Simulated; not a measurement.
CoH (R-3m); stretched by 10 % along (1, 1, 1) at fixed volume; spin–orbit coupling, moments along [001].

```
Co H
1.0
     0.18004    1.93724    1.93724
     1.93724    0.18004    1.93724
     1.93724    1.93724    0.18004
Co H
1 1
Direct
  0.00000 0.00000 0.00000
  0.50000 0.50000 0.50000
```

The source of the geometry is a structure from the Materials Project, strained as stated; atoms and cell stay fixed.

Functional, mesh and filling: PBE, 14×14×14 k mesh, Fermi–Dirac smearing of 0.05 eV. PAW means the program on its default frozen-core files. Site moments are integrated in spheres about the atoms. Start moments (μB): Co1 1.1.

Iteration by iteration:

```json
{"iteration": "1", "Harris–Foulkes energy less the last (meV)": "10.227", "density residual (eV)": "6.9e-02", "∫|m| (μB)": "1.0935"}
{"iteration": "2", "Harris–Foulkes energy less the last (meV)": "22.982", "density residual (eV)": "4.3e-02", "∫|m| (μB)": "1.1477"}
{"iteration": "3", "Harris–Foulkes energy less the last (meV)": "28.820", "density residual (eV)": "6.5e-03", "∫|m| (μB)": "1.1653"}
{"iteration": "4", "Harris–Foulkes energy less the last (meV)": "17.787", "density residual (eV)": "1.6e-03", "∫|m| (μB)": "1.1826"}
{"iteration": "5", "Harris–Foulkes energy less the last (meV)": "11.640", "density residual (eV)": "3.7e-04", "∫|m| (μB)": "1.1950"}
{"iteration": "6", "Harris–Foulkes energy less the last (meV)": "7.400", "density residual (eV)": "1.8e-05", "∫|m| (μB)": "1.2058"}
{"iteration": "7", "Harris–Foulkes energy less the last (meV)": "4.701", "density residual (eV)": "1.9e-05", "∫|m| (μB)": "1.2149"}
{"iteration": "8", "Harris–Foulkes energy less the last (meV)": "3.006", "density residual (eV)": "2.3e-05", "∫|m| (μB)": "1.2223"}
{"iteration": "9", "Harris–Foulkes energy less the last (meV)": "1.696", "density residual (eV)": "7.2e-06", "∫|m| (μB)": "1.2276"}
{"iteration": "10", "Harris–Foulkes energy less the last (meV)": "0.047", "density residual (eV)": "2.0e-04", "∫|m| (μB)": "1.2463"}
{"iteration": "11", "Harris–Foulkes energy less the last (meV)": "-0.306", "density residual (eV)": "1.5e-03", "∫|m| (μB)": "1.2533"}
{"iteration": "12", "Harris–Foulkes energy less the last (meV)": "-0.001", "density residual (eV)": "2.3e-07", "∫|m| (μB)": "1.2569"}
{"iteration": "13", "Harris–Foulkes energy less the last (meV)": "0.000", "density residual (eV)": "3.6e-08", "∫|m| (μB)": "1.2570"}
{"iteration": "14", "Harris–Foulkes energy less the last (meV)": "0.000", "density residual (eV)": "3.4e-09", "∫|m| (μB)": "1.2570"}
{"iteration": "15", "Harris–Foulkes energy less the last (meV)": "0.000", "density residual (eV)": "8.3e-10", "∫|m| (μB)": "1.2570"}
{"iteration": "16", "Harris–Foulkes energy less the last (meV)": "0.000", "density residual (eV)": "2.6e-11", "∫|m| (μB)": "1.2570"}
```

Site moments (μB): Co1 (0.65, 0.65, 0.65); H2 (-0.01, -0.01, -0.01). Cell moment 1.13 μB.

The runs typed with the search for lower states off end where their start leads. These are results for the start and cell typed. The real compound can order otherwise, in a larger cell, or not at all, since semilocal functionals at zero temperature often overstate magnetism.

Run time: the run behind this (2 atoms in its input) took 27 s of wall time on 2 threads of Arm Neoverse V1, with a peak memory of 0.49 GiB. Command: `dft run input.yaml --threads 2 --pin off --max-ram 4096MiB --backend cpu --events-out ev --progress --plain --runs-dir out`. The host was shared, and the program was a development build.
